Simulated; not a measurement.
# Nb3Au (Pm-3n): reference runs

Aim: a first look at Nb3Au with PBEsol, on the cell as given and on a disturbed one.

Program: an electronic-structure code. These are calculated values, not measurements. Logs are shortened: lines on timing, memory, paths and dates and some standing lists are left out, and cuts for length are marked.

### 1 The crystal as given

It takes space group Pm-3n (No. 223, cubic). Conventional cell: a = 5.215 Å, b = 5.215 Å, c = 5.215 Å, α = 90.00°, β = 90.00°, γ = 90.00°. Au (site symmetry m-3) is surrounded by 12 Nb at 2.92 Å. Nb (site symmetry -4m2) is surrounded by 2 Nb at 2.61 Å and 4 Au at 2.92 Å.

### 2 Single point, PBEsol

input.yaml

```yaml
crystal:
  lattice:
    - [5.215, 0.0, 0.0]
    - [0.0, 5.215, 0.0]
    - [0.0, 0.0, 5.215]
  atoms:
    - { symbol: Au, position: [0.5, 0.5, 0.5] }
    - { symbol: Au, position: [0.0, 0.0, 0.0] }
    - { symbol: Nb, position: [0.0, 0.5, 0.25] }
    - { symbol: Nb, position: [0.0, 0.5, 0.75] }
    - { symbol: Nb, position: [0.5, 0.25, 0.0] }
    - { symbol: Nb, position: [0.75, 0.0, 0.5] }
    - { symbol: Nb, position: [0.5, 0.75, 0.0] }
    - { symbol: Nb, position: [0.25, 0.0, 0.5] }
hamiltonian:
  xc: pbesol
  pseudopotentials: { kind: paw }
kpoints:
  mp_grid: { grid: [5, 5, 5] }
scf:
  occupations: { method: fermi_dirac, width: 0.05 }
output:
  forces: true
  stress: true
  eigenvalues: true
  write_density: true
  write_potential: true
  elf: true
  volumetric_format: npy
```

Potentials or basis: built-in PAW.

Run with:

```
$ dft run input.yaml --threads 4 --pin off --max-ram 11264MiB --backend cpu --events-out ev --progress --plain --runs-dir out
```

What it wrote:

```text
Warning: RAYON_NUM_THREADS=4 ignored (pool sized by the plan → 4); use --threads N
Engine: dft, aarch64-unknown-linux-gnu
Pseudopotentials: kind: paw
Pseudopotential: Au, paw, valence charge 19, recommended cutoff 420 eV (normal), Au.paw
Pseudopotential: Nb, paw, valence charge 13, recommended cutoff 420 eV (normal), Nb.paw
Functional definition: PBEsol
  exchange = pbesol_x
  correlation = pbesol_c
Crystal: 8 atoms, lattice volume = 141.828 Å³
Basis set: ecut = 420 eV, 2777 PW (Γ), exchange–correlation on 72×72×72 points (8 copies of the dense FFT grid, shifted against one another)
Bands: 70, of which v1, the nominal top of the filled ones, is band 58 counted from 1 (57 counted from 0)
Symmetry: 48 space group operations
Space group: Pm-3n (ITA 223), of the structure as read, at distance tolerance 5.2e-5 Å
k-points: 10 of 125
Non-local potential: Au, projectors of the file, l = 0: 3, l = 1: 2, l = 2: 2, l = 3: 1
Non-local potential: Nb, projectors of the file, l = 0: 3, l = 1: 2, l = 2: 2, l = 3: 1
PAW form: soft (Blöchl's): semilocal exchange-correlation on the pseudo side does not see the compensation charge
PAW frozen core: Au, regenerated for the run's functional, and the local potential with it (the file was generated under x = pbe(κ = 0.804, μ = 0.2195149727645171), c = pbe(β = 0.06672455060314922))
PAW frozen core: Nb, regenerated for the run's functional, and the local potential with it (the file was generated under x = pbe(κ = 0.804, μ = 0.2195149727645171), c = pbe(β = 0.06672455060314922))
PAW one-centre angular grid: Au, 590 points (default); XC on 64 Gauss nodes
PAW one-centre angular grid: Nb, 590 points (default); XC on 64 Gauss nodes
Initial density: superposition of atomic densities (neutral atoms: chi_scale 0, normalization atom), corrected by the library's trained network
Initial wavefunctions: pseudopotential atomic-orbital guess
Functional: x = pbesol(κ = 0.804, μ = 0.12345679012345678), c = pbesol(β = 0.046)
SCF iter   1: F=—  HF=-52987.902303 eV  |F-HF|=—  |Δ(HF+E_count)|=         —  Δρ=6.37e-3  dr2=6.59e-2  ethr=1.77e-3  ⟨swp⟩=4.8  Hψ=2198  notcnv=0  defer=7
preconditioner: auto → Kerker (q_TF=auto, 2.638 Å⁻¹)  [metal: Δε(μ)=0.023 eV  Ē_g=5.204 eV  σ=0.050 eV  W_gap=0.12  n_scr=32 (ndim 8)  ℏωp=22.5 eV  f_vac=0.000  D(μ)=16.78/eV (n_scr^D=250)]
SCF iter   2: F=—  HF=-52987.896600 eV  |F-HF|=—  |Δ(HF+E_count)|=   5.70e-3  Δρ=3.28e-3  dr2=1.69e-2  ethr=5.68e-5  ⟨swp⟩=2.0  Hψ=913  notcnv=0  defer=21
SCF iter   3: F=—  HF=-52987.893523 eV  |F-HF|=—  |Δ(HF+E_count)|=   3.08e-3  Δρ=6.05e-4  dr2=6.39e-4  ethr=1.45e-5  ⟨swp⟩=2.0  Hψ=806  notcnv=0  defer=23
SCF iter   4: F=—  HF=-52987.893412 eV  |F-HF|=—  |Δ(HF+E_count)|=   1.11e-4  Δρ=1.09e-4  dr2=1.71e-5  ethr=5.51e-7  ⟨swp⟩=2.0  Hψ=922  notcnv=0  defer=23
SCF iter   5: F=—  HF=-52987.893453 eV  |F-HF|=—  |Δ(HF+E_count)|=   4.09e-5  Δρ=2.23e-5  dr2=7.56e-7  ethr=1.48e-8  ⟨swp⟩=2.1  Hψ=1257  notcnv=0  defer=23
SCF iter   6: F=-52987.893452 eV  HF=-52987.893452 eV  |F-HF|=2.05e-9  |Δ(HF+E_count)|=   8.19e-8  Δρ=3.36e-6  dr2=1.09e-8  ethr=8.62e-11  ⟨swp⟩=12.9  Hψ=4384  notcnv=0
SCF 1 converged in 6 iterations: F = -52987.893452 eV  dr2 = 1.09e-8
SCF converged after 6 iterations
Free energy (F): -52987.893452 eV
Harris-Foulkes:  -52987.893452 eV  (|F-HF|=2.05e-9)
Internal energy: -52987.763291 eV  (E = F + TS)
E sigma→0 (E₀):  -52987.828372 eV
Entropy (-TS):   -0.130161 eV (-16.270 meV/atom)
Fermi energy:    18.815345 eV
--- Per-component energies (eV) ---
  E_band       = -881.229458
  E_kinetic    = 3572.086281
  E_local      = -8071.400660  (includes V_loc(G=0)·N_el)
  E_nonlocal   = 874.661525
  E_hartree    = 2970.922486
  E_xc         = -1501.853771
  E_vxc        = -1826.705570  (∫ρ·V_xc dr)
  E_paw        = -37232.059553  (= ΣΔE_a)
  E_vpaw       = -1371.714961  (= ΣTr[D̂ρ^β])
  E_aug_tail   = 0.002783  (compensation charges beyond the density's cutoff)
  E_ewald      = -13601.873593
  E_core_change = 1.751212  (= ΣΔE_core)
  E_smearing   = -0.130161  (= −TS)
  E_closure    = 0.000000  (closes the sum)
  Σ components = -52987.893452   (vs F -52987.893452, Δ=0.00e0)
--- Forces (eV/Å), atoms counted from 1 ---
  atom   1  Au     0.00000000    -0.00000000     0.00000000
  atom   2  Au     0.00000000     0.00000000     0.00000000
  atom   3  Nb    -0.00000000     0.00000000    -0.00000000
  atom   4  Nb     0.00000000     0.00000000     0.00000000
  atom   5  Nb    -0.00000000    -0.00000000     0.00000000
  atom   6  Nb    -0.00000000     0.00000000     0.00000000
  atom   7  Nb     0.00000000    -0.00000000     0.00000000
  atom   8  Nb    -0.00000000    -0.00000000     0.00000000
  max |Σ_I F_I| component: 7.87e-17 eV/Å
--- Stress (GPa, compression-positive) ---
       -4.041607       0.000000       0.000000
       -0.000000      -4.041607       0.000000
        0.000000       0.000000      -4.041607
  P = ⅓ Tr σ = -4.0416 GPa (-40.416 kbar)
--- Band table (eV; the first three rows and the last of 10) ---
  k-point 0: bands = ["-87.7951", "-87.7951", "-39.1282", "-39.1282", "-39.1282", "-39.1275", "-39.1275", "-39.1275", "-35.9818", "-35.8958", "-35.8958", "-35.6424", "-35.6424", "-35.6424", "-12.9459", "-12.9459", "-12.7741", "-12.2437", "-12.2437", "-12.2437", "-11.8465", "-11.8465", "-11.8465", "-11.8169", "-11.8169", "-11.8169", "-11.7183", "-11.7183", "-11.7183", "-10.9603", "-10.9603", "-10.9603", "11.0568", "12.9861", "12.9861", "13.4066", "13.4066", "13.4066", "13.4086", "13.5779", "13.5779", "13.8827", "13.8827", "13.8827", "15.5376", "15.5376", "15.5376", "16.2912", "16.4900", "16.4900", "16.4900", "16.7098", "16.7098", "17.1496", "17.6513", "17.6513", "17.6513", "18.8904", "18.8904", "19.0329", "19.0329", "19.0329", "21.0970", "21.0970", "21.0970", "22.1374", "22.1374", "22.7847", "22.7847", "22.7847"]
  k-point 1: bands = ["-87.7951", "-87.7951", "-39.1284", "-39.1281", "-39.1281", "-39.1279", "-39.1276", "-39.1276", "-35.9684", "-35.9015", "-35.8771", "-35.6694", "-35.6425", "-35.6425", "-12.9391", "-12.8864", "-12.6831", "-12.2396", "-12.2396", "-12.1974", "-11.8864", "-11.8864", "-11.8565", "-11.8344", "-11.7673", "-11.7673", "-11.7310", "-11.7310", "-11.7306", "-11.1619", "-10.9609", "-10.9609", "11.3477", "12.9285", "13.1287", "13.2469", "13.3402", "13.3402", "13.4311", "13.4617", "13.5459", "13.7940", "13.7940", "13.8031", "15.7324", "15.7324", "15.8014", "16.1203", "16.5779", "16.6143", "16.6143", "16.6343", "17.1916", "17.2028", "17.4102", "17.6466", "17.6466", "18.8724", "18.9658", "19.0499", "19.1055", "19.1055", "21.1222", "21.1222", "21.2859", "21.7650", "21.8316", "22.6013", "22.6013", "22.7372"]
  k-point 2: bands = ["-87.7951", "-87.7951", "-39.1287", "-39.1285", "-39.1279", "-39.1279", "-39.1277", "-39.1277", "-35.9417", "-35.9177", "-35.8195", "-35.7387", "-35.6426", "-35.6426", "-12.9200", "-12.8935", "-12.2580", "-12.2340", "-12.2340", "-12.0855", "-11.9595", "-11.9071", "-11.9071", "-11.8025", "-11.7629", "-11.7612", "-11.7612", "-11.7206", "-11.7206", "-11.6682", "-10.9617", "-10.9617", "12.0798", "12.8317", "12.9175", "13.1574", "13.2136", "13.2136", "13.4087", "13.5091", "13.5417", "13.6441", "13.7080", "13.7080", "15.3837", "15.6748", "16.1063", "16.1063", "16.6158", "16.6158", "16.7278", "16.8020", "17.7107", "18.0305", "18.0467", "18.0467", "18.2841", "18.6513", "18.7655", "18.7655", "18.7968", "19.1886", "20.8708", "21.2128", "21.2128", "21.3256", "21.3784", "21.4449", "22.3936", "22.3936"]
  k-point 9: bands = ["-87.7951", "-87.7951", "-39.1289", "-39.1287", "-39.1287", "-39.1281", "-39.1281", "-39.1279", "-35.8392", "-35.8227", "-35.8227", "-35.7438", "-35.7438", "-35.7355", "-12.3167", "-12.3167", "-12.2967", "-12.1531", "-12.1511", "-12.0201", "-12.0201", "-11.8965", "-11.8890", "-11.8395", "-11.8395", "-11.7796", "-11.7796", "-11.7565", "-11.7565", "-11.6395", "-11.6297", "-11.6297", "13.0490", "13.0490", "13.1132", "13.1661", "13.2030", "13.2030", "13.3459", "13.3459", "13.3932", "13.3932", "13.5434", "13.5560", "15.9552", "16.3069", "16.3069", "16.7990", "16.7990", "17.1635", "17.5216", "17.5216", "17.6110", "17.6839", "17.9907", "17.9907", "18.7717", "18.7717", "19.2920", "19.5777", "19.5951", "19.5951", "20.0299", "20.0299", "20.6353", "20.6353", "21.3083", "21.4882", "21.4992", "21.4992"]
```

rho_z.tsv:

```text
# z_ang	rho[e/angstrom^3]
# format = dft-planar-average/11
# lattice	5.215000000	0.000000000	0.000000000
# lattice	0.000000000	5.215000000	0.000000000
# lattice	0.000000000	0.000000000	5.215000000
# sites	8
# site	79	2.607500000	2.607500000	2.607500000
# site	79	0.000000000	0.000000000	0.000000000
# site	41	0.000000000	2.607500000	1.303750000
# site	41	0.000000000	2.607500000	3.911250000
# site	41	2.607500000	1.303750000	0.000000000
# site	41	3.911250000	0.000000000	2.607500000
# site	41	2.607500000	3.911250000	0.000000000
# site	41	1.303750000	0.000000000	2.607500000
0.000000	1.410143e0
0.144861	1.356065e0
0.289722	1.199865e0
0.434583	9.732281e-1
0.579444	7.448730e-1
0.724306	5.833891e-1
[... 28 lines left out ...]
4.925278	1.199865e0
5.070139	1.356065e0
```

It took 2.2 s on 4 threads of Arm Neoverse V1, shared host; peak memory 0.55 GiB.

What came out:

- Free energy: -52987.8935 eV
- Pressure: -4.0 GPa
- Band gap on the k mesh: none (metal or under the smearing width)

Levels at points of the mesh, in eV from the Fermi level:
```tsv
k point	band 54	band 55	band 56	band 57	band 58	band 59	band 60	band 61	band 62	band 63
(0.00, 0.00, 0.00)	-1.67	-1.16	-1.16	-1.16	0.08	0.08	0.22	0.22	0.22	2.28
```

Caveat: the PAW data sets come from PBE, with cores solved anew for the run's functional, which leaves a small shift of forces and pressure.

### 3 Single point, PBEsol (atoms moved at random, drawn with an rms of 0.05 Å)

input.yaml

```yaml
crystal:
  lattice:
    - [5.215, 0.0, 0.0]
    - [0.0, 5.215, 0.0]
    - [0.0, 0.0, 5.215]
  atoms:
    - { symbol: Au, position: [0.494649, 0.50225, 0.493944] }
    - { symbol: Au, position: [-0.002152, 0.002426, -0.006211] }
    - { symbol: Nb, position: [0.001691, 0.505037, 0.240603] }
    - { symbol: Nb, position: [0.007339, 0.491764, 0.742783] }
    - { symbol: Nb, position: [0.503434, 0.247366, 0.015913] }
    - { symbol: Nb, position: [0.740762, 0.004273, 0.502612] }
    - { symbol: Nb, position: [0.499873, 0.754839, 0.003976] }
    - { symbol: Nb, position: [0.247763, -0.003941, 0.495845] }
hamiltonian:
  xc: pbesol
  pseudopotentials: { kind: paw }
kpoints:
  mp_grid: { grid: [5, 5, 5] }
scf:
  occupations: { method: fermi_dirac, width: 0.05 }
output:
  forces: true
  stress: true
  eigenvalues: true
  write_density: true
  write_potential: true
  elf: true
  volumetric_format: npy
```

Potentials or basis: built-in PAW.

Run with:

```
$ dft run input.yaml --threads 4 --pin off --max-ram 11264MiB --backend cpu --events-out ev --progress --plain --runs-dir out
```

It took 21 s on 4 threads of Arm Neoverse V1, shared host; peak memory 0.78 GiB.

It converged, with:

| Item | Value |
| --- | --- |
| Free energy | -52987.8210 eV |
| Pressure | -3.7 GPa |
| Largest force | 0.590 eV/Å |
| Band gap on the k mesh | none (metal or under the smearing width) |

Forces on the atoms (eV/Å):
```
Au   0.324 -0.056  0.490
Au   0.082 -0.139  0.112
Nb  -0.213  0.006  0.180
Nb  -0.260  0.181  0.087
Nb  -0.178  0.276 -0.456
Nb   0.405 -0.105 -0.072
Nb   0.042 -0.317 -0.367
Nb  -0.202  0.154  0.025
```

Stress tensor (GPa, compression positive):
```
-3.73 -0.45 -0.02
-0.45 -3.35 -0.03
-0.02 -0.03 -4.01
```

Levels at points of the mesh, in eV from the Fermi level:
```
           k point  band 55  band 56  band 57  band 58  band 59  band 60  band 61  band 62
(0.00, 0.00, 0.00)    -1.18    -1.16    -1.15     0.00     0.15     0.21     0.21     0.23
```

Caveat: the PAW data sets come from PBE, with cores solved anew for the run's functional, which leaves a small shift of forces and pressure. The run has no spin-orbit coupling, so splittings on Au are missing.
